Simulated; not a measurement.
## Frozen normal mode in SiO₂

Method: DFT LDA, scalar-relativistic, plane waves, PAW. Settings: plane waves to 420 eV, k-mesh 6×6×6 (Γ-centred), Gaussian smearing 0.05 eV. No spin polarisation. Energies are free energies at this smearing, counted from the undisturbed cell; pressure is positive in compression.

Zero of the scan (relaxed at this level; this form isn't the usual structure):

```xyz
9
Lattice="3.9621 2.2875 2.6065 -3.9621 2.2875 2.6065 0.0000 -4.5751 2.6065" Properties=species:S:1:pos:R:3 pbc="T T T"
Si    1.7066    0.0000    3.9097
Si   -0.8533    1.4779    3.9097
Si   -0.8533   -1.4779    3.9097
O    -1.5133    0.0000    3.9097
O     0.7566   -1.3105    3.9097
O     0.7566    1.3105    3.9097
O    -1.3213   -2.2865    2.6065
O     2.6408   -0.0010    2.6065
O    -1.3195    2.2875    2.6065
```

A zone-centre mode of this cell is frozen in: each atom moves by x times its row below, so x is the largest displacement.
```
atom ux uy uz
 Si1   0.000  -0.269  -0.011
 Si2   0.233   0.134  -0.011
 Si3  -0.233   0.134  -0.011
  O4   0.000   0.234  -0.509
  O5  -0.202  -0.117  -0.509
  O6   0.202  -0.117  -0.509
  O7  -0.736  -0.425   0.527
  O8   0.736  -0.425   0.527
  O9   0.000   0.850   0.527
```

| x (Å) | ΔE (meV/cell) |
| --- | --- |
| -0.4000 | 231.8 |
| -0.2000 | 22.2 |
| 0.0000 | 0.0 |
| 0.0500 | 0.6 |
| 0.1000 | 3.1 |
| 0.1500 | 9.3 |
| 0.2500 | 45.8 |
| 0.3000 | 85.0 |
| 0.3500 | 145.0 |

By symmetry 0.4000 repeats -0.4000, -0.3000 repeats 0.3000, 0.2000 repeats -0.2000, -0.1000 repeats 0.1000 in energy, with the opposite slope along the path.

Run times: 9 of the runs behind this (LDA single point; inputs of 9 atoms) needed 7 to 9.2 s of wall time each (median 7.3 s), on 2 threads of Intel Xeon Platinum 8259CL (Skylake/Cascade Lake). Launch command: `dft run input.yaml --threads 2 --pin off --max-ram 5120MiB --backend cpu --events-out ev --progress --plain --runs-dir out`. The hosts were shared, so the times are rough. The program was a development build.
